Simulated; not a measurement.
**Trial inputs on I**

All trials start from this input:

```yaml
crystal:
  lattice:
    - [0.0, 2.3656004428, 3.9098401324]
    - [2.1922454667, 0.0, 3.9098401324]
    - [2.1922454667, 2.3656004428, 0.0]
  atoms:
    - { symbol: I, position: [0.0, 0.0, 0.0] }
basis:
  ecutwfc: 420
kpoints:
  mp_grid: { grid: [6, 6, 6] }
hamiltonian:
  xc: pbe
scf:
  occupations: { method: gaussian, width: 0.1 }
output:
  forces: true
  stress: true
  eigenvalues: true
```

Command:

```bash
dft run input.yaml --threads 1 --pin off --max-ram 1331MiB --backend cpu --events-out ev --progress --plain --runs-dir out
```

The run converges in 6 SCF iterations on 46 irreducible k-points: pressure 0.62 GPa, no gap.

These settings were drawn at random to show what each does; none of the numbers is a converged property of the crystal. Each trial's input is given as a difference from the reference's; energies are extrapolated to zero smearing where there is one, and pressure is positive in compression.

Trial 1 (strained):

```diff
 crystal:
   lattice:
-    - [0.0, 2.3656004428, 3.9098401324]
-    - [2.1922454667, 0.0, 3.9098401324]
-    - [2.1922454667, 2.3656004428, 0.0]
+    - [-0.0494851166, 2.3759339957, 3.8954458043]
+    - [2.1941772248, -0.0570539665, 3.9022193206]
+    - [2.2633624423, 2.4512444083, -0.0733119151]
 basis:
-  ecutwfc: 420
+  ecutwfc: "9 Ha"
 kpoints:
-  mp_grid: { grid: [6, 6, 6] }
+  mp_grid: { grid: [2, 2, 2] }
 hamiltonian:
-  xc: pbe
+  xc: r2scan
 scf:
-  occupations: { method: gaussian, width: 0.1 }
+  occupations: { method: methfessel_paxton, width: 0.21 }
+  n_extra_bands: 1
+  convergence: { dr2_threshold: "1e-3 eV" }
+magnetization:
+  spin_polarized: true
+  initial_magnetization: 6.0
+  spin_locking: { lock_magnetization: hard }
```

The run converges in 37 SCF iterations on 8 irreducible k-points: pressure 23.86 GPa (unreliable at so low a cutoff), no gap, cell moment 6.00 μB. It warns that the cutoff lies under the recommended one, 500 eV for these potentials; that the SCF threshold is loose for the forces; that the bands leave little room for a larger moment; that the state wasn't tested for a lower one; that the SCF threshold is loose for the stress.

Trial 2 (the one atom moved, which only shifts the crystal as a whole):

```diff
 crystal:
   atoms:
-    - { symbol: I, position: [0.0, 0.0, 0.0] }
+    - { symbol: I, position: [0.1056814141, -0.1056814141, 0.1056814141] }
 basis:
-  ecutwfc: 420
+  ecutwfc: "15 Ha"
 kpoints:
-  mp_grid: { grid: [6, 6, 6] }
+  mp_grid: { grid: [4, 4, 4] }
 hamiltonian:
-  xc: pbe
+  xc: lda
 scf:
-  occupations: { method: gaussian, width: 0.1 }
+  occupations: { method: fermi_dirac, width: "3000 K" }
+  mixing: { ndim: 12 }
+  initial_density: { chi_scale: 0, normalization: atom }
+  max_iter: 61
```

The run converges in 6 SCF iterations on 18 irreducible k-points: pressure -3.72 GPa, no gap. It warns that the cutoff lies under the recommended one, 420 eV for these potentials.

Trial 3:

```diff
 scf:
-  occupations: { method: gaussian, width: 0.1 }
+  occupations: { method: gaussian, width: "0.005 Ry" }
+  max_iter: 100
```

The run converges in 6 SCF iterations on 46 irreducible k-points: energy 0.24 meV per atom above the reference, pressure 0.61 GPa, no gap.

Trial 4:

```diff
-basis:
-  ecutwfc: 420
+basis: {}
 hamiltonian:
+  dispersion: d3bj
```

The run converges in 6 SCF iterations on 46 irreducible k-points: pressure -0.77 GPa, no gap.

Wall times: LDA single point, 1.6 s; PBE+D3(BJ) single point, 2.2 s; PBE single point (2 runs), 3.2 to 3.5 s each; r2SCAN single point, 18 s. They ran on one thread (processor not recorded). The times give a sense of scale, and aren't a controlled comparison. The program was a development build.
